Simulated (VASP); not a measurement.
# Al2Ru (I4/mmm) in VASP: a series of runs

One crystal, Al2Ru, is run at these levels: r2SCAN+rVV10, TB-mBJ; tasks: density of states, single point.

Everything below comes from runs of VASP 6.6.1. Logs are shortened: lines on timing, memory, paths and dates and some standing lists are left out, and cuts for length are marked.

### Step 1. The crystal as given

It takes space group I4/mmm (No. 139, tetragonal). Conventional cell: a = 3.121 Å, b = 3.121 Å, c = 8.444 Å, α = 90.00°, β = 90.00°, γ = 90.00°. Ru (site symmetry 4/mmm) is surrounded by 10 Al at 2.58 to 2.88 Å. Around Al (site symmetry 4mm) lie 5 Ru at 2.58 to 2.88 Å and 5 Al at 2.69 Å.

The cell comes from a database or a generator and needn't be the stable form of this composition.

### Step 2. Density of states, r2SCAN+rVV10

INCAR

```
SYSTEM = Al2Ru
PREC     = Accurate       ! precision mode
ENCUT    = 520            ! plane-wave cutoff, eV
EDIFF    = 1E-6           ! SCF threshold, eV
ISMEAR   = -5             ! smearing method
SIGMA    = 0.2            ! smearing width, eV
LREAL    = .FALSE.        ! projectors in reciprocal space
LASPH    = .TRUE.         ! aspherical terms in the spheres
NELM     = 60             ! most SCF steps
ALGO     = Normal         ! electronic algorithm
ISIF     = 2              ! what is computed and relaxed
LWAVE    = .FALSE.        ! write WAVECAR
LCHARG   = .FALSE.        ! write CHGCAR
LMAXMIX  = 4              ! l up to which the mixer works
METAGGA  = R2SCAN         ! meta-GGA
LMIXTAU  = .TRUE.       
LUSE_VDW = .TRUE.       
IVDW_NL  = 2            
BPARAM   = 11.95        
CPARAM   = 0.0093       
LORBIT   = 11             ! projections on sites
NBANDS   = 29             ! bands
NEDOS    = 1001           ! points of the DOS
```

Al2Ru.cif

```cif
data_Al2Ru
_cell_length_a 3.12084324
_cell_length_b 3.12084324
_cell_length_c 8.44361118
_cell_angle_alpha 90.00000000
_cell_angle_beta 90.00000000
_cell_angle_gamma 90.00000000
_space_group_name_H-M_alt 'I4/mmm'
_space_group_name_Hall '-I 4 2'
_space_group_IT_number 139
loop_
_space_group_symop_operation_xyz
'x,y,z'
'-x,-y,-z'
'-y,x,z'
'y,-x,-z'
'-x,-y,z'
'x,y,-z'
'y,-x,z'
'-y,x,-z'
'x,-y,-z'
'-x,y,z'
'-y,-x,-z'
'y,x,z'
'-x,y,-z'
'x,-y,z'
'y,x,-z'
'-y,-x,z'
'x+1/2,y+1/2,z+1/2'
'-x+1/2,-y+1/2,-z+1/2'
'-y+1/2,x+1/2,z+1/2'
'y+1/2,-x+1/2,-z+1/2'
'-x+1/2,-y+1/2,z+1/2'
'x+1/2,y+1/2,-z+1/2'
'y+1/2,-x+1/2,z+1/2'
'-y+1/2,x+1/2,-z+1/2'
'x+1/2,-y+1/2,-z+1/2'
'-x+1/2,y+1/2,z+1/2'
'-y+1/2,-x+1/2,-z+1/2'
'y+1/2,x+1/2,z+1/2'
'-x+1/2,y+1/2,-z+1/2'
'x+1/2,-y+1/2,z+1/2'
'y+1/2,x+1/2,-z+1/2'
'-y+1/2,-x+1/2,z+1/2'
loop_
_atom_site_label
_atom_site_type_symbol
_atom_site_symmetry_multiplicity
_atom_site_Wyckoff_symbol
_atom_site_fract_x
_atom_site_fract_y
_atom_site_fract_z
_atom_site_occupancy
Ru1 Ru 2 a 0.0000000000 0.0000000000 0.0000000000 1
Al1 Al 4 e 0.0000000000 0.0000000000 0.3407978100 1
```

KPOINTS

```
regular mesh
0
G
  9 9 3
  0 0 0
```

POSCAR

```
Ru Al
 1.0000000000000000
     3.1208432400000001    0.0000000000000000    0.0000000000000000
     0.0000000000000000    3.1208432400000001    0.0000000000000000
     0.0000000000000000    0.0000000000000000    8.4436111799999995
 Ru  Al 
   2   4
Cartesian
  0.0000000000000000  0.0000000000000000  0.0000000000000000
  1.5604216200000001  1.5604216200000001  4.2218055899999998
  0.0000000000000000  0.0000000000000000  2.8775641986355160
  0.0000000000000000  0.0000000000000000  5.5660469813644839
  1.5604216200000001  1.5604216200000001  7.0993697886355154
  1.5604216200000001  1.5604216200000001  1.3442413913644837
```

Potentials or basis: VASP PAW PBE potentials, release 64 (Ru_pv, Al).

On the command line:

```
ase convert -i cif -o vasp Al2Ru.cif POSCAR
cat potpaw_PBE.64/Ru_pv/POTCAR potpaw_PBE.64/Al/POTCAR > POTCAR
mpirun -np 1 vasp_std > vasp.out
```

OUTCAR:

```text
SYSTEM = Al2Ru
   PREC = Accurate
   ENCUT = 520
   EDIFF = 1E-6
   ISMEAR = -5
   LREAL = .FALSE.
   LASPH = .TRUE.
   NELM = 60
   ISIF = 2
   METAGGA = R2SCAN
   IVDW_NL = 2
   BPARAM = 11.95
   LORBIT = 11

 ion  position               nearest neighbor table
   1  0.000  0.000  0.000-   5 2.58   6 2.58   5 2.58   6 2.58   5 2.58   6 2.58   5 2.58   6 2.58
                             3 2.88   4 2.88
   2  0.500  0.500  0.500-   3 2.58   4 2.58   3 2.58   4 2.58   3 2.58   4 2.58   3 2.58   4 2.58
                             5 2.88   6 2.88
   3  0.000  0.000  0.341-   2 2.58   2 2.58   2 2.58   2 2.58   6 2.69   6 2.69   6 2.69   6 2.69
                             4 2.69   1 2.88
   4  0.000  0.000  0.659-   2 2.58   2 2.58   2 2.58   2 2.58   5 2.69   5 2.69   5 2.69   5 2.69
                             3 2.69   1 2.88
   5  0.500  0.500  0.841-   1 2.58   1 2.58   1 2.58   1 2.58   4 2.69   4 2.69   4 2.69   4 2.69
                             6 2.69   2 2.88
   6  0.500  0.500  0.159-   1 2.58   1 2.58   1 2.58   1 2.58   3 2.69   3 2.69   3 2.69   3 2.69
                             5 2.69   2 2.88

  LATTYP: Found a simple tetragonal cell.
 ALAT       =     3.1208432400
 C/A-ratio  =     2.7055544065

  Lattice vectors:

 A1 = (   3.1208432400,   0.0000000000,   0.0000000000)
 A2 = (   0.0000000000,   3.1208432400,   0.0000000000)
 A3 = (   0.0000000000,   0.0000000000,   8.4436111800)

Analysis of symmetry for initial positions (statically):
=====================================================================
 Subroutine PRICEL returns following result:

  LATTYP: Found a body centered tetragonal cell.
 ALAT       =     3.1208432400
 C/A-ratio  =     2.7055544065

  Lattice vectors:

 A1 = (  -1.5604216200,   1.5604216200,   4.2218055900)
 A2 = (   1.5604216200,  -1.5604216200,   4.2218055900)
 A3 = (   1.5604216200,   1.5604216200,  -4.2218055900)

   2 primitive cells build up your supercell.

 Routine SETGRP: Setting up the symmetry group for a
 simple tetragonal supercell.

 Subroutine GETGRP returns: Found 16 space group operations
 (whereof 16 operations were pure point group operations)
 out of a pool of 16 trial point group operations.

The static configuration has the point symmetry D_4h.

Analysis of symmetry for dynamics (positions and initial velocities):
=====================================================================
 Subroutine PRICEL returns following result:

  LATTYP: Found a body centered tetragonal cell.
 ALAT       =     3.1208432400
 C/A-ratio  =     2.7055544065

  Lattice vectors:

 A1 = (  -1.5604216200,   1.5604216200,   4.2218055900)
 A2 = (   1.5604216200,  -1.5604216200,   4.2218055900)
 A3 = (   1.5604216200,   1.5604216200,  -4.2218055900)

   2 primitive cells build up your supercell.

 Routine SETGRP: Setting up the symmetry group for a
 simple tetragonal supercell.

 Subroutine GETGRP returns: Found 16 space group operations
 (whereof 16 operations were pure point group operations)
 out of a pool of 16 trial point group operations.

The dynamic configuration has the point symmetry D_4h.

 Subroutine INISYM returns: Found 16 space group operations
 (whereof 16 operations are pure point group operations),
 and found     2 'primitive' translations

----------------------------------------------------------------------------------------

                                     Primitive cell

  volume of cell :      41.1190

  direct lattice vectors                    reciprocal lattice vectors
    -1.560421620  1.560421620  4.221805590     0.000000000  0.320426219  0.118432739
     1.560421620 -1.560421620  4.221805590     0.320426219  0.000000000  0.118432739
     1.560421620  1.560421620 -4.221805590     0.320426219  0.320426219  0.000000000

  length of vectors
     4.763766756  4.763766756  4.763766756     0.341612757  0.341612757  0.453151105

  position of ions in fractional coordinates (direct lattice)
     0.000000000  0.000000000  0.000000000
     0.340797810  0.340797810  0.000000000
     0.659202190  0.659202190  0.000000000

  ion indices of the primitive-cell ions
   primitive index   ion index
                 1           1
                 2           3
                 3           4

----------------------------------------------------------------------------------------

 KPOINTS: regular mesh

Automatic generation of k-mesh.
 Grid dimensions read from file:
 generate k-points for:    9    9    3

 Generating k-lattice:

  Cartesian coordinates                     Fractional coordinates (reciprocal lattice)
     0.035602913  0.000000000  0.000000000     0.111111111  0.000000000  0.000000000
     0.000000000  0.035602913  0.000000000     0.000000000  0.111111111  0.000000000
     0.000000000  0.000000000  0.039477580     0.000000000  0.000000000  0.333333333

  Length of vectors
     0.035602913  0.035602913  0.039477580

  Shift w.r.t. Gamma in fractional coordinates (k-lattice)
     0.000000000  0.000000000  0.000000000

 TETIRR: Found    352 inequivalent tetrahedra from     1458

 Subroutine IBZKPT returns following result:
 ===========================================

 Found     30 irreducible k-points:

 Following reciprocal coordinates:
            Coordinates               Weight
  0.000000  0.000000  0.000000      1.000000
  0.111111  0.000000  0.000000      4.000000
  0.222222  0.000000  0.000000      4.000000
  0.333333  0.000000  0.000000      4.000000
  0.444444  0.000000  0.000000      4.000000
  0.111111  0.111111  0.000000      4.000000
[... 16 lines left out ...]
  0.333333  0.111111  0.333333     16.000000
  0.444444  0.111111  0.333333     16.000000
 [... further k-points ...]
   k-points           NKPTS =     30   k-points in BZ     NKDIM =     30   number of bands    NBANDS=     29
   number of dos      NEDOS =   1001   number of ions     NIONS =      6
   total plane-waves  NPLWV =  36864
   dimension x,y,z NGX =    24 NGY =   24 NGZ =   64
   dimension x,y,z NGXF=    48 NGYF=   48 NGZF=  128
   ions per type =               2   4
   NGX,Y,Z   is equivalent  to a cutoff of  12.78, 12.78, 12.60 a.u.
   NGXF,Y,Z  is equivalent  to a cutoff of  25.57, 25.57, 25.20 a.u.
 SYSTEM =  Al2Ru
   PREC   = accura    normal or accurate (medium, high low for compatibility)
   ISTART =      0    job   : 0-new  1-cont  2-samecut
   ICHARG =      2    charge: 1-file 2-atom 10-const
   ISPIN  =      1    spin polarized calculation?
   LNONCOLLINEAR =      F non collinear calculations
   LSORBIT =      F    spin-orbit coupling
   LASPH  =      T    aspherical Exc in radial PAW
   ENCUT  =  520.0 eV  38.22 Ry    6.18 a.u.   5.80  5.80 15.70*2*pi/ulx,y,z
   NELM   =     60;   NELMIN=  2; NELMDL= -5     # of ELM steps
   EDIFF  = 0.1E-05   stopping-criterion for ELM
   LREAL  =      F    real-space projection
   EDIFFG = 0.1E-04   stopping-criterion for IOM
   NSW    =      0    number of steps for IOM
   IBRION =     -1    ionic relax: 0-MD 1-quasi-New 2-CG
   NFREE  =      0    steps in history (QN), initial steepest desc. (CG)
   ISIF   =      2    stress and relaxation
   ISYM   =      2    0-nonsym 1-usesym 2-fastsym
   POTIM  = 0.5000    time-step for ionic-motion
   TEBEG  =    0.0;   TEEND  =   0.0 temperature during run
   PSTRESS=    0.0 pullay stress
   NELECT =      40.0000    total number of electrons
   NUPDOWN=      -1.0000    fix difference up-down
   EMIN   =  10.00;   EMAX   =-10.00  energy-range for DOS
   EFERMI =   0.00;   METHOD = LEGACY
   ISMEAR =    -5;   SIGMA  =   0.20  broadening in eV -4-tet -1-fermi 0-gaus
   EFERMI_NEDOS =   21; number of points for ismear=-14 and -15
   IALGO  =     38    algorithm
   IMIX   =      4    mixing-type and parameters
     AMIX     =   0.40;   BMIX     =  1.00
     AMIX_MAG =   1.60;   BMIX_MAG =  1.00
  volume/ion in A,a.u.               =      13.71        92.49
  Fermi-wavevector in a.u.,A,eV,Ry     =   1.287471  2.432967 22.552766  1.657582
  Thomas-Fermi vector in A             =   2.419483
   LORBIT       =     11    0 simple, 1 ext, 2 COOP (PROOUT), +10 PAW based schemes
   METAGGA = R2SCAN    functional components
   LHFCALC =     F    Hartree Fock is set to
   AEXX    =    0.0000 exact exchange contribution
   IVDW_NL    =     2    kernel type
   BPARAM     =11.9500
   IVDW    =     0    specifies the selected vdW correction
   LEPSILON=     F    determine dielectric tensor
   LRPA    =     F    only Hartree local field effects (RPA)
 non-spin polarized calculation
 Fermi weights with tetrahedron method with Bloechl corrections
  energy-cutoff  :      520.00
  volume of cell :       82.24
 maximum number of plane-waves:      2242
 NGX is ok and might be reduce to    24
   NGX = 11   NGY = 11   NGZ = 31

 number of electron      39.9999989 magnetization

 Free energy of the ion-electron system (eV)
  ---------------------------------------------------
  ext. energy  EPLUGINS =         0.00000000
  ---------------------------------------------------
  free energy    TOTEN  =       -81.53742947 eV

  energy without entropy =      -81.53742947  energy(sigma->0) =      -81.53742947

 E-fermi :  10.6491     XC(G=0): -12.8777

 val. band max:       10.6785666226   @ k =   0.2222   0.2222   0.0000
 cond. band min:      10.6384808266   @ k =   0.3333   0.3333   0.0000
 fundamental gap:     -0.0400857961
 Fermi energy:        10.6491323206

 k-point     1 :       0.0000    0.0000    0.0000
  band No.  band energies     occupation
      1     -33.4797      2.00000
      2     -33.4797      2.00000
      3     -33.4796      2.00000
      4     -33.4796      2.00000
      5     -33.3997      2.00000
      6     -33.3968      2.00000
[... 757 lines left out ...]
     28      16.7938      0.00000
     29      17.9521      0.00000

 [... further k-points ...]

------------------------ aborting loop because EDIFF is reached ----------------------------------------

  FORCE on cell =-STRESS in cart. coord.  units (eV):
  Direction    XX          YY          ZZ          XY          YZ          ZX
  --------------------------------------------------------------------------------------
  -------------------------------------------------------------------------------------
  Total       -0.3655366     -0.3655366     -0.4253725      0.0000000      0.0000000     -0.0000000
  in kB       -7.1214654     -7.1214654     -8.2871998      0.0000000      0.0000000     -0.0000000
  external PRESSURE =      -7.5100435 kB  Pullay stress =       0.0000000 kB

 VOLUME and BASIS-vectors are now :
 -----------------------------------------------------------------------------
  energy-cutoff  :      520.00
  volume of cell :       82.24
      direct lattice vectors                 reciprocal lattice vectors
     3.120843240  0.000000000  0.000000000     0.320426219  0.000000000  0.000000000
     0.000000000  3.120843240  0.000000000     0.000000000  0.320426219  0.000000000
     0.000000000  0.000000000  8.443611180     0.000000000  0.000000000  0.118432739

 POSITION                                       TOTAL-FORCE (eV/Angst)
 -----------------------------------------------------------------------------------
      0.00000      0.00000      0.00000         0.000000      0.000000     -0.000000
      1.56042      1.56042      4.22181        -0.000000     -0.000000     -0.000000
      0.00000      0.00000      2.87756        -0.000000      0.000000     -0.003589
      0.00000      0.00000      5.56605         0.000000     -0.000000      0.003589
      1.56042      1.56042      7.09937        -0.000000      0.000000     -0.003589
      1.56042      1.56042      1.34424         0.000000     -0.000000      0.003589
 -----------------------------------------------------------------------------------
    total drift:                                0.000000      0.000000      0.000000

  FREE ENERGIE OF THE ION-ELECTRON SYSTEM (eV)
  ---------------------------------------------------
  free  energy   TOTEN  =       -81.5374294669 eV

  energy  without entropy=      -81.5374294669  energy(sigma->0) =      -81.53742947

 total charge

# of ion       s       p       d       tot
------------------------------------------
    1        0.334   6.297   6.143  12.775
    2        0.334   6.297   6.143  12.775
    3        0.397   0.426   0.000   0.823
    4        0.397   0.426   0.000   0.823
    5        0.397   0.426   0.000   0.823
    6        0.397   0.426   0.000   0.823
--------------------------------------------------
tot          2.258  14.296  12.287  28.841
```

Run time: 3.4 min. Hardware: 1 thread of Intel Xeon Platinum 8375C at 2.90GHz (Ice Lake), shared host; peak memory 0.37 GiB.

What came out:

| Item | Value |
| --- | --- |
| Free energy | -81.5374 eV |
| Pressure | -0.8 GPa |
| Largest force | 0.004 eV/Å |
| Band gap on the k mesh | none (metal or under the smearing width) |
| Valence electrons inside the program's atomic spheres | Ru 12.78; Al 0.82 |

Forces in eV/Å, atoms in the order of the input:
```
Ru   0.000  0.000  0.000
Ru   0.000  0.000  0.000
Al   0.000  0.000 -0.004
Al   0.000  0.000  0.004
Al   0.000  0.000 -0.004
Al   0.000  0.000  0.004
```

States per cell in windows of 0.5 eV (zero at the Fermi level; states under -8 eV left out):
```
from (eV)  total  Ru1_d  Ru2_d  Al3_p  Al4_p  Al5_p  Al6_p
     -8.0   0.71   0.04   0.04   0.01   0.01   0.01   0.01
     -7.5   0.85   0.07   0.07   0.01   0.01   0.01   0.01
     -7.0   1.05   0.11   0.11   0.01   0.01   0.01   0.01
     -6.5   1.16   0.14   0.14   0.02   0.02   0.02   0.02
     -6.0   1.11   0.17   0.17   0.02   0.02   0.02   0.02
     -5.5   1.14   0.18   0.18   0.03   0.03   0.03   0.03
     -5.0   1.58   0.28   0.28   0.04   0.04   0.04   0.04
     -4.5   1.38   0.33   0.33   0.02   0.02   0.02   0.02
     -4.0   2.58   0.70   0.70   0.04   0.04   0.04   0.04
     -3.5   1.53   0.45   0.45   0.02   0.02   0.02   0.02
     -3.0   4.35   1.37   1.37   0.05   0.05   0.05   0.05
     -2.5   3.33   1.08   1.08   0.04   0.04   0.04   0.04
     -2.0   2.26   0.76   0.76   0.02   0.02   0.02   0.02
     -1.5   1.48   0.34   0.34   0.03   0.03   0.03   0.03
     -1.0   0.90   0.08   0.08   0.03   0.03   0.03   0.03
     -0.5   0.05   0.00   0.00   0.00   0.00   0.00   0.00
      0.0   1.01   0.38   0.38   0.01   0.01   0.01   0.01
      0.5   1.30   0.44   0.44   0.02   0.02   0.02   0.02
      1.0   0.72   0.20   0.20   0.02   0.02   0.02   0.02
      1.5   0.59   0.14   0.14   0.01   0.01   0.01   0.01
      2.0   0.94   0.18   0.18   0.02   0.02   0.02   0.02
      2.5   1.09   0.18   0.18   0.02   0.02   0.02   0.02
      3.0   2.28   0.32   0.32   0.05   0.05   0.05   0.05
      3.5   1.36   0.16   0.16   0.03   0.03   0.03   0.03
      4.0   1.47   0.14   0.14   0.04   0.04   0.04   0.04
      4.5   1.34   0.11   0.11   0.04   0.04   0.04   0.04
      5.0   1.17   0.08   0.08   0.04   0.04   0.04   0.04
      5.5   1.44   0.10   0.10   0.05   0.05   0.05   0.05
      6.0   0.95   0.06   0.06   0.03   0.03   0.03   0.03
      6.5   1.06   0.05   0.05   0.04   0.04   0.04   0.04
      7.0   0.54   0.02   0.02   0.02   0.02   0.02   0.02
      7.5   0.55   0.02   0.02   0.02   0.02   0.02   0.02
```

Caveat: the PAW data sets were made with another functional, which shifts forces and pressure a little; pairwise dispersion overbinds metals, which lowers pressure and volume; tetrahedron occupations give inexact forces and stress in metals.

[end of part 1 of 2]
